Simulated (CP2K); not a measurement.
The system is AlNi.

```xyz
2
Lattice="2.8810 0.0000 0.0000 0.0000 2.8810 0.0000 0.0000 0.0000 2.8810" Properties=species:S:1:pos:R:3 pbc="T T T"
Ni    1.4405    1.4405    1.4405
Al    0.0000    0.0000    0.0000
```

Base run:

```yaml
Program: CP2K 2026.2
Functional: PBE
Dispersion: rVV10
Potentials_or_basis: GTH_POTENTIALS Ni GTH-PBE-q18; POTENTIAL_UZH Al GTH-PBE-q3; TZVP-MOLOPT-SR-GTH, TZVP-MOLOPT-PBE-GTH basis
Density_cutoff: 8163 eV
k_mesh: 9 × 9 × 9
Occupations: fermi-dirac, width 0.05 eV
Spin: collinear spin, ferromagnetic start
Starting_moments: "[1.0, 0.0] μB"
```

Its results: pressure 1.3 GPa.

Problem. The run is repeated on the same cell with these changes: dispersion from rVV10 to D4. What comes out?

Solution. Pressure -3.4 GPa.

Caveats: the basis of atomic orbitals isn't converged, which shifts pressures, moduli and gaps.

Cost: two timed runs behind this (inputs of 2 atoms) needed 1.9 min of wall time each, on one thread of Arm Neoverse V2. For example: PBE+D4 single point, 1.9 min. Launch command: `OMP_NUM_THREADS=1 cp2k.psmp -i alni_scf.inp -o alni_scf.out`. The hosts were shared with other jobs.
